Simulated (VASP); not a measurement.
# CsSnBr₃: convergence, band structure

CsSnBr₃, Pm-3m (no. 221), 5 atoms in the cell. PBE; PAW potentials Cs_sv, Sn_d, Br (PBE set). VASP 6.6.1.

Wanted: band energies at the path's corners within 0.02 eV; gap on the path within 0.01 eV.

What the run is for: bands; Route: KPOINTS_OPT.

Band energies at the path's corners: the two highest filled and two next bands alone, counted from the valence top.

POSCAR:
```
CsSnBr3
1.0
    5.8390056100      0.0000000000      0.0000000000
    0.0000000000      5.8390056100      0.0000000000
    0.0000000000      0.0000000000      5.8390056100
Cs Sn Br
1 1 3
Direct
    0.0000000000      0.0000000000      0.0000000000
    0.5000000000      0.5000000000      0.5000000000
    0.0000000000      0.5000000000      0.5000000000
    0.5000000000      0.5000000000      0.0000000000
    0.5000000000      0.0000000000      0.5000000000
```

The series start from Plane-wave cutoff (eV): 280; k-point mesh: 3 × 3 × 3; k points a path segment: 12; Precision mode (PREC): Accurate; Bands in all (NBANDS): 37; Electronic threshold (eV): 1e-6. Each series keeps the choices made before it, and each single choice may use up half of a tolerance.

## Plane-wave cutoff (eV)

| Plane-wave cutoff (eV) | Band energies at the path's corners, largest deviation (eV) | Gap on the path (eV) | Time (s) |
|---|---|---|---|
| 190 | 0.027 | 0.532 | 54 |
| 240 | 0.003 | 0.517 | 83 |
| 280 | 0.002 | 0.517 | 71 |
| 310 | 0.001 | 0.518 | 131 |
| 380 | 0.000 | 0.518 | 164 |
| 480 (reference) | 0.000 | 0.519 | 179 |

Chosen: 240, the loosest value from which every tighter one stays within half of the tolerance.

## k-point mesh

| k-point mesh | Band energies at the path's corners, largest deviation (eV) | Gap on the path (eV) | Time (s) |
|---|---|---|---|
| 2 × 2 × 2 | 0.090 | 0.439 | 64 |
| 3 × 3 × 3 | 0.023 | 0.517 | 83 |
| 4 × 4 × 4 | 0.009 | 0.494 | 72 |
| 5 × 5 × 5 | 0.006 | 0.506 | 75 |
| 6 × 6 × 6 (reference) | 0.000 | 0.501 | 92 |

Chosen: 5 × 5 × 5.

## k points a path segment

| k points a path segment | Band energies at the path's corners, largest deviation (eV) | Gap on the path (eV) | Time (s) |
|---|---|---|---|
| 5 | 0.000 | 0.506 | 40 |
| 8 | 0.000 | 0.506 | 57 |
| 12 | 0.000 | 0.506 | 75 |
| 20 | 0.000 | 0.506 | 121 |
| 32 (reference) | 0.000 | 0.506 | 192 |

Chosen: 5.

## Precision mode (PREC)

| Precision mode (PREC) | Band energies at the path's corners, largest deviation (eV) | Gap on the path (eV) | Time (s) |
|---|---|---|---|
| SingleN | 0.009 | 0.504 | 26 |
| Normal | 0.001 | 0.506 | 28 |
| Accurate (reference) | 0.000 | 0.506 | 40 |

Chosen: SingleN.

## Bands in all (NBANDS)

| Bands in all (NBANDS) | Band energies at the path's corners, largest deviation (eV) | Gap on the path (eV) | Time (s) |
|---|---|---|---|
| 24 | 0.000 | 0.504 | 22 |
| 25 | 0.000 | 0.504 | 19 |
| 26 | 0.000 | 0.504 | 19 |
| 28 | 0.000 | 0.504 | 21 |
| 37 | 0.000 | 0.504 | 26 |
| 47 (reference) | 0.000 | 0.504 | 38 |

Chosen: 24.

## Electronic threshold (eV)

| Electronic threshold (eV) | Band energies at the path's corners, largest deviation (eV) | Gap on the path (eV) | Time (s) |
|---|---|---|---|
| 0.001 | 0.004 | 0.502 | 15 |
| 0.0001 | 0.001 | 0.505 | 18 |
| 1e-5 | 0.000 | 0.504 | 20 |
| 1e-6 | 0.000 | 0.504 | 22 |
| 1e-7 (reference) | 0.000 | 0.504 | 24 |

Chosen: 0.001.

## All choices together

| Input | Band energies at the path's corners, largest deviation (eV) | Gap on the path (eV) | Time (s) |
|---|---|---|---|
| the program's defaults (naive) | 0.021 | 0.522 | 39 |
| chosen settings | 0.008 | 0.502 | 15 |
| reference settings throughout | 0.000 | 0.502 | 743 |

The tolerance is met.

## The input

INCAR:
```
ALGO = Normal
EDIFF = 0.001
EFERMI = MIDGAP
ENCUT = 240
GGA = PE
GGA_COMPAT = F
ISMEAR = 0
LASPH = T
LCHARG = F
LREAL = F
LWAVE = F
NBANDS = 24
NELM = 120
PREC = SingleN
SIGMA = 0.03
```

KPOINTS:
```
Automatic mesh
0
Gamma
  5 5 5
  0 0 0
```

KPOINTS_OPT:
```
path GXMGRX,MR
5
line-mode
reciprocal
 0.0000000000  0.0000000000  0.0000000000  G
 0.0000000000  0.5000000000  0.0000000000  X

 0.0000000000  0.5000000000  0.0000000000  X
 0.5000000000  0.5000000000  0.0000000000  M

 0.5000000000  0.5000000000  0.0000000000  M
 0.0000000000  0.0000000000  0.0000000000  G

 0.0000000000  0.0000000000  0.0000000000  G
 0.5000000000  0.5000000000  0.5000000000  R

 0.5000000000  0.5000000000  0.5000000000  R
 0.0000000000  0.5000000000  0.0000000000  X

 0.5000000000  0.5000000000  0.0000000000  M
 0.5000000000  0.5000000000  0.5000000000  R
```

Commands:
```
cat potpaw_PBE.64/Cs_sv/POTCAR potpaw_PBE.64/Sn_d/POTCAR potpaw_PBE.64/Br/POTCAR > POTCAR
mpirun -np 1 vasp_std > vasp.out
```

Limits: PBE gaps are mostly well below measured ones; spin-orbit coupling is off, though it shifts bands of the heavy elements by a tenth of an eV or more; 5 points a segment give these numbers, but are too few to draw the bands.

The chosen input took VASP 6.6.1 15 s on 1 core (AMD EPYC 7R13 (Zen 3)), a shared host.

## An input that fails: too few bands

VASP's message: The number of bands is not sufficient to hold all electrons. I am sorry, but this calculation does not make sense. If you want to calculate only selected states, you need to set either EFERMI or EREF. EREF specifies around which energy states are supposed to be calculated. I found NBANDS = 21, NELECT = ….

Changes against the starting input:
```
- NBANDS = 37
- NELM = 120
+ NBANDS = 21
+ NELM = 100
```
